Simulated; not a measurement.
# TaS2: equation of state

An exercise on one series of results from a longer session: the logs are not shown, and one member is left open.

Program: an electronic-structure code. Level of theory: DFT PBEsol, scalar-relativistic. These are calculated values, not measurements.

### The starting structure

The structure is hexagonal, space group P6_3/mmc (No. 194). Conventional cell: a = 3.314 Å, b = 3.314 Å, c = 12.097 Å, α = 90.00°, β = 90.00°, γ = 120.00°. Ta (site symmetry -6m2) has 6 S at 2.47 Å as nearest neighbours. Around S (site symmetry 3m) lie 3 Ta at 2.47 Å.

As a file:

```cif
data_structure
_symmetry_space_group_name_H-M 'P 1'
_symmetry_Int_Tables_number 1
_cell_length_a 3.3140
_cell_length_b 3.3140
_cell_length_c 12.0970
_cell_angle_alpha 90.000
_cell_angle_beta 90.000
_cell_angle_gamma 120.000
_cell_volume 115.06
loop_
_atom_site_label
_atom_site_type_symbol
_atom_site_fract_x
_atom_site_fract_y
_atom_site_fract_z
_atom_site_occupancy
Ta1 Ta 0.00000 0.00000 0.25000 1
Ta2 Ta 0.00000 0.00000 0.75000 1
S1 S 0.33333 0.66667 0.12120 1
S2 S 0.66667 0.33333 0.62120 1
S3 S 0.33333 0.66667 0.37880 1
S4 S 0.66667 0.33333 0.87880 1
```

Atoms are numbered in the order of the input: Ta1, Ta2, S3, S4, S5, S6.

Set-up of the first run:

Contents of input.yaml:

```yaml
crystal:
  lattice:
    - [3.2463491329, 0.0, 0.0]
    - [-1.6231745664, 2.8114208186, 0.0]
    - [0.0, 0.0, 11.8500531571]
  atoms:
    - { symbol: Ta, position: [0.0, 0.0, 0.25] }
    - { symbol: Ta, position: [0.0, 0.0, 0.75] }
    - { symbol: S, position: [0.3333333333, 0.6666666667, 0.1212] }
    - { symbol: S, position: [0.6666666667, 0.3333333333, 0.6212] }
    - { symbol: S, position: [0.3333333333, 0.6666666667, 0.3788] }
    - { symbol: S, position: [0.6666666667, 0.3333333333, 0.8788] }
kpoints:
  mp_grid: { grid: [7, 7, 2] }
  band_path:
    path:
      - [0.0, 0.0, 0.0]
      - [0.5, 0.0, 0.0]
      - [0.3333333333, 0.3333333333, 0.0]
      - [0.0, 0.0, 0.0]
      - [0.0, 0.0, 0.5]
      - [0.5, 0.0, 0.5]
      - [0.3333333333, 0.3333333333, 0.5]
      - [0.0, 0.0, 0.5]
      - [0.5, 0.0, 0.5]
    npoints: 5
scf:
  occupations: { method: fermi_dirac, width: 0.01 }
hamiltonian:
  xc: pbesol
  pseudopotentials: { kind: all_electron, lapw: { basis_error: 0.0005 } }
output:
  forces: true
  stress: true
  eigenvalues: true
```

Command:

```bash
dft run input.yaml --threads 2 --pin off --max-ram 8192MiB --backend cpu --events-out ev --progress --plain --runs-dir out
```

Steps of the session up to this table: Volume × 0.94, LAPW; Volume × 0.94, PAW; Volume × 0.94, crystal datasets; Volume × 0.98, LAPW; Volume × 0.98, PAW; Volume × 0.98, crystal datasets; Volume × 1.01, LAPW; Volume × 1.01, PAW; Volume × 1.01, crystal datasets; Volume × 1.04, LAPW; Volume × 1.04, PAW; Volume × 1.04, crystal datasets.

One table of the session follows, with a row left open; its other results are not shown here.

| method | volume (Å³/atom) | largest force (eV/Å) |
| --- | --- | --- |
| LAPW | 18.026 | 0.878 |
| LAPW | 18.793 | 0.182 |
| LAPW | 19.368 | 0.275 |
| LAPW | 19.943 | 0.684 |
| PAW | 18.026 | 0.887 |
| PAW | 18.793 | 0.185 |
| PAW | 19.368 | ? |
| PAW | 19.943 | 0.688 |
| crystal datasets | 18.026 | 0.878 |
| crystal datasets | 18.793 | 0.182 |
| crystal datasets | 19.368 | 0.275 |
| crystal datasets | 19.943 | 0.684 |

Q: Estimate the row for PAW, 19.368 from the others.

**Answer.** largest force (eV/Å): 0.276. In the column «largest force (eV/Å)» it lies between crystal datasets, 19.368 (0.275) and LAPW, 19.943 (0.684).

Caveats from the session: Shape and positions are held, so a fully relaxed modulus can be lower. Spin-orbit coupling is left out, though the cell holds Ta; in elements this heavy it can shift bands and gaps by tenths of an eV. Warnings in the runs' records: gradients without spin orbit, crystal datasets made.

Time and hardware: 12 timed runs behind this (inputs of 6 atoms) took 3 to 61 s of wall time each (median 15 s), on 2 threads of Arm Neoverse V2. The hosts were shared with other jobs. The program was a development build.
